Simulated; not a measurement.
Runs of the program on In2Se3. The typed cell holds 5 atoms: a = 3.975 Å, b = 3.976 Å, c = 9.864 Å, α = 89.81°, β = 89.90°, γ = 60.03°. The cell comes from a database or a generator and needn't be the stable form of this composition.

| task | level | spin | cell | target pressure (GPa) | points for each segment of the path | gap on the mesh (eV) | pressure (GPa) |
| --- | --- | --- | --- | --- | --- | --- | --- |
| relaxation of cell and atoms | LDA | off | relaxed to 5 GPa | 5 | - | none | 5.0 |
| band structure | PBEsol | SOC, no magnetisation | as given | - | 14 | 0.15 | (a) |
| relaxation of cell and atoms | LDA | off | relaxed to 2 GPa | 2 | - | none | 2.0 |
| relaxation of cell and atoms | LDA | off | relaxed | - | - | none | 0.0 |

Alike in all rows: potentials or basis built-in PAW; k mesh 6 × 6 × 3; cutoff (eV) 420; smearing fermi-dirac 0.05 eV.

Problem. Fill in the values left out.

Solution. (a) -1.0.

Caveats: the PAW data sets come from PBE, with cores solved anew for the run's functional, which leaves a small shift of forces and pressure; the plane-wave basis is chosen anew once the cell has moved, so the energies of steps on either side of that aren't comparable (some runs).

A k mesh can miss the band edges, and rows without SOC leave out spin-orbit coupling on In, Se.

A gap of «none» marks a metal or a gap under the smearing width.

Wall-clock times with 5 atoms in the input: LDA cell relaxation (3 runs), 73 s to 2.3 min each; PBEsol band structure with spin-orbit coupling, 4.5 min. They ran on 2 threads of Arm Neoverse V2 or Intel Xeon at 2.7 GHz. Each time covers all that its run computed. The hosts were shared, and the program was a development build.
